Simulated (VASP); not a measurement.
LaS:

```
CELL_PARAMETERS angstrom
0.00000 2.90205 2.90205
2.90205 0.00000 2.90205
2.90205 2.90205 0.00000
ATOMIC_POSITIONS crystal
La 0.00000 0.00000 0.00000
S 0.50000 0.50000 0.50000
```

The cell is a database's computed one.

Base run:

- Program: VASP 6.6.1
- Functional: PBEsol
- Potentials or basis: VASP PAW PBE potentials, release 64 (La, S)
- Cutoff: 700 eV
- k mesh: 12 × 12 × 12
- Occupations: gaussian, width 0.1 eV
- Spin: no spin polarisation

Its results: band gap on the k mesh none (metal or under the smearing width); pressure 0.0 GPa.

Q: The run is repeated on the same cell with these changes: functional from PBEsol to r2SCAN; cutoff from 700 eV to 520 eV. What comes out?

A: Band gap on the k mesh none (metal or under the smearing width); pressure 3.7 GPa.

Caveats: the PAW data sets were made with another functional, which shifts forces and pressure a little.

Wall time of the runs with 2 atoms in the input: PBEsol single point, 53 s; r2SCAN single point, 5.6 min. They ran on one MPI rank of Intel Xeon Platinum 8559C (Emerald Rapids). Each time covers all that its run computed. The hosts were shared with other jobs.
